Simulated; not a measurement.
# MnBi$_{2}$Te$_{4}$ in the program, settings compared

Launch command:

```bash
dft run input.yaml --threads 1 --pin off --max-ram 2560MiB --backend cpu --events-out ev --progress --plain --runs-dir out
```

input.yaml:

```yaml
crystal:
  lattice:
    - [2.190977, 3.794879, 0.0]
    - [-2.190977, 3.794879, 0.0]
    - [0.0, -2.529919, 13.788609]
  atoms:
    - { symbol: Mn, position: [0.0, 0.0, 0.0] }
    - { symbol: Bi, position: [0.4249, 0.4249, 0.2747] }
    - { symbol: Bi, position: [0.5751, 0.5751, 0.7253] }
    - { symbol: Te, position: [0.1333, 0.1333, 0.3999] }
    - { symbol: Te, position: [0.8667, 0.8667, 0.6001] }
    - { symbol: Te, position: [0.2944, 0.2944, 0.8832] }
    - { symbol: Te, position: [0.7056, 0.7056, 0.1168] }
  symmetry: { tolerance: 0.0003 }
kpoints:
  mp_grid: { grid: [5, 5, 5], shift: [0, 0, 0] }
magnetization:
  spin_polarized: false
scf:
  occupations: { method: gaussian, width: 0.0273 }
hamiltonian:
  pseudopotentials: { kind: paw }
  xc: pbe
basis:
  ecutwfc: 420
output:
  forces: true
  stress: true
  eigenvalues: true
```

Origin of the cell: a database entry, scaled a little.

Output of this run (shortened):

```
Warning: crystal.lattice misses the space group found at crystal.symmetry.tolerance 3.0e-4 in a digit that the deck types, which is why this is a warning: making the lattice exact moves one o […]
Pseudopotentials: kind: paw
Pseudopotential: Mn, paw, valence charge 15, recommended cutoff 420 eV (normal), Mn.paw
Pseudopotential: Bi, paw, valence charge 15, recommended cutoff 420 eV (normal), Bi.paw
Pseudopotential: Te, paw, valence charge 16, recommended cutoff 420 eV (normal), Te.paw
Functional definition: PBE
  exchange = pbe_x(kappa = kappa, mu = beta*pi^2/3)
  correlation = pbe_c(beta = beta)
Crystal: 7 atoms, lattice volume = 229.291 Å³
Basis set: ecut = 420 eV, 4553 PW (Γ), exchange–correlation on 60×60×192 points (8 copies of the dense FFT grid, shifted against one another)
Bands: 66, of which v1, the nominal top of the filled ones, is band 55 counted from 1 (54 counted from 0)
Symmetry: 12 space group operations
[… 8 lines left out …]
Initial density: superposition of atomic densities (neutral atoms: chi_scale 0, normalization atom), corrected by the library's trained network
Functional: x = pbe(κ = 0.804, μ = 0.219515), c = pbe(β = 0.066725)
SCF iter   1: F=—  HF=-56610.341630 eV  Δρ=1.61e-2  dr2=1.30e0  defer=3
SCF iter   2: F=—  HF=-56610.297109 eV  Δρ=1.44e-2  dr2=2.04e-1  defer=60
SCF iter   3: F=—  HF=-56610.283960 eV  Δρ=7.43e-3  dr2=1.18e-1  defer=61
SCF iter   4: F=—  HF=-56610.282506 eV  Δρ=4.03e-3  dr2=2.96e-2  defer=61
SCF iter   5: F=—  HF=-56610.284071 eV  Δρ=2.07e-3  dr2=1.11e-2  defer=61
SCF iter   6: F=—  HF=-56610.283722 eV  Δρ=3.87e-4  dr2=5.45e-4  defer=61
SCF iter   7: F=—  HF=-56610.283744 eV  Δρ=2.21e-4  dr2=7.57e-5  defer=61
SCF iter   8: F=—  HF=-56610.283941 eV  Δρ=4.74e-5  dr2=2.46e-6  defer=61
SCF iter   9: F=—  HF=-56610.283941 eV  Δρ=5.56e-5  dr2=7.81e-6  defer=61
SCF iter  10: F=—  HF=-56610.283941 eV  Δρ=9.15e-6  dr2=2.03e-7  defer=61
SCF iter  11: F=-56610.283941 eV  HF=-56610.283941 eV  Δρ=2.54e-6  dr2=2.25e-8
SCF 1 converged in 11 iterations: F = -56610.283941 eV  dr2 = 2.25e-8
SCF converged after 11 iterations
Free energy (F): -56610.283941 eV
Harris-Foulkes:  -56610.283941 eV  (|F-HF|=2.05e-8)
Internal energy: -56610.269644 eV  (E = F + TS)
E sigma→0 (E₀):  -56610.276792 eV
Entropy (-TS):   -0.014297 eV (-2.042 meV/atom)
Fermi energy:    9.325311 eV
--- Per-component energies (eV) ---
  E_band       = -1600.121963
  E_kinetic    = 1622.545119
  E_local      = -11105.590843  (includes V_loc(G=0)·N_el)
  E_nonlocal   = 129.546555
  E_hartree    = 5498.030039
  E_xc         = -907.961004
  E_vxc        = -842.875366  (∫ρ·V_xc dr)
  E_paw        = -41280.190599  (= ΣΔE_a)
  E_vpaw       = -2399.796316  (= ΣTr[D̂ρ^β])
  E_aug_tail   = -0.001571  (compensation charges beyond the density's cutoff)
  E_ewald      = -10566.647340
  E_smearing   = -0.014297  (= −TS)
  Σ components = -56610.283941   (vs F -56610.283941, Δ=0.00e0)
--- Forces (eV/Å), atoms counted from 1 ---
  atom   1  Mn    -0.000000    -0.000000     0.000000
  atom   2  Bi     0.000000    -0.000000    -0.280705
  atom   3  Bi    -0.000000     0.000000     0.280705
  atom   4  Te    -0.000000    -0.000000    -0.022814
  atom   5  Te     0.000000     0.000000     0.022814
  atom   6  Te    -0.000000     0.000000     1.425713
  atom   7  Te     0.000000    -0.000000    -1.425713
  max |Σ_I F_I| component: 2.89e-17 eV/Å
--- Stress (GPa, compression-positive) ---
       -3.422742      -0.000000      -0.000000
       -0.000000      -3.422742      -0.000000
       -0.000000      -0.000000      -3.671395
  P = ⅓ Tr σ = -3.5056 GPa (-35.056 kbar)
```

The same input was run again with these changes:

1. `hamiltonian.xc` pbe → lda; `scf.eigensolver.kind` default → davidson; `basis.precision` default → f64
2. `scf.mixing.preconditioner` default → kerker_dos; `scf.algorithm` default → density_mixing
3. `scf.convergence.dr2_threshold` default → 0.0001
4. `hamiltonian.hubbard` default → { sites: [{ species: Mn, l: d, u_eff: -5.0 }] }; `scf.max_iter` default → 80

| run | end | SCF iterations | P (GPa) | max force component (eV/Å) | moment (μB) | ΔE(σ→0) (meV/atom) |
| --- | --- | --- | --- | --- | --- | --- |
| base | converged | 11 | -3.51 | 1.426 | – | 0 |
| 1 | converged | 12 | -7.15 | 1.542 | – | – |
| 2 | converged | 27 | -3.51 | 1.426 | – | 0.00 |
| 3 | converged | 7 | -3.51 | 1.427 | – | 0.00 |
| 4 | converged | 49 | -3.11 | 1.371 | – | – |

Energies are compared only where functional, datasets, charge and starting cell are the same.

Not properties of the system: run 4 (a negative U).

Caveats of the base run: no spin polarisation, so a magnetic state may lie lower; no spin-orbit coupling, though heavy elements are present; the k mesh is coarse if the cell is a metal.

Run 3: the SCF threshold is loose for forces; the printed levels are not confirmed.

The base run ran for 14 s on 1 thread of Arm Neoverse V2 (shared host), peak memory 0.59 GiB, from the program's own first density.
